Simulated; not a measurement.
ZrIr$_{3}$, DFT, LDA, all-electron LAPW, scalar-relativistic, run on 1 thread of Arm Neoverse V2 on a shared host.

The cell comes from COD entry 1523584, which wasn't checked; take it as a given geometry. The listed cell was then made from it by scaling, straining or moving an atom.

Command: `dft run input.yaml --threads 1 --pin off --max-ram 4096MiB --backend cpu --events-out ev --progress --plain --runs-dir out`

```yaml
crystal:
  lattice:
    - [3.94, -0.0197, -0.0197]
    - [-0.0197, 3.94, -0.0197]
    - [-0.0197, -0.0197, 3.94]
  atoms:
    - { symbol: Zr, position: [0.0, 0.0, 0.0] }
    - { symbol: Ir, position: [0.0, 0.5, 0.5] }
    - { symbol: Ir, position: [0.5, 0.0, 0.5] }
    - { symbol: Ir, position: [0.5, 0.5, 0.0] }
kpoints:
  mp_grid: { grid: [9, 9, 9] }
  band_path:
    path:
      - [0.0, 0.0, 0.0]
      - [0.5, 0.0, 0.0]
      - [0.5, -0.5, 0.5]
      - [0.4901240068, -0.5098759932, 0.4901240068]
      - [0.4901240068, 0.4901240068, 0.4901240068]
      - [0.0, 0.0, 0.0]
      - [0.5, -0.5, 0.0]
    npoints: 5
scf:
  occupations: { method: fermi_dirac, width: 0.03 }
hamiltonian:
  xc: lda
  pseudopotentials: { kind: all_electron, lapw: { basis_error: 0.001 } }
output:
  forces: true
  stress: true
  eigenvalues: true
```

Question: How large is the problem that the program sets up?

Answer: 85 irreducible k-points, 619 plane waves at Γ, 91 bands.

Question: About how long does it take, and how much memory does it use?

Answer: 3.4 min of wall time for 11 SCF iterations, with a peak of 1.2 GiB. Times on shared machines scatter by tens of per cent.
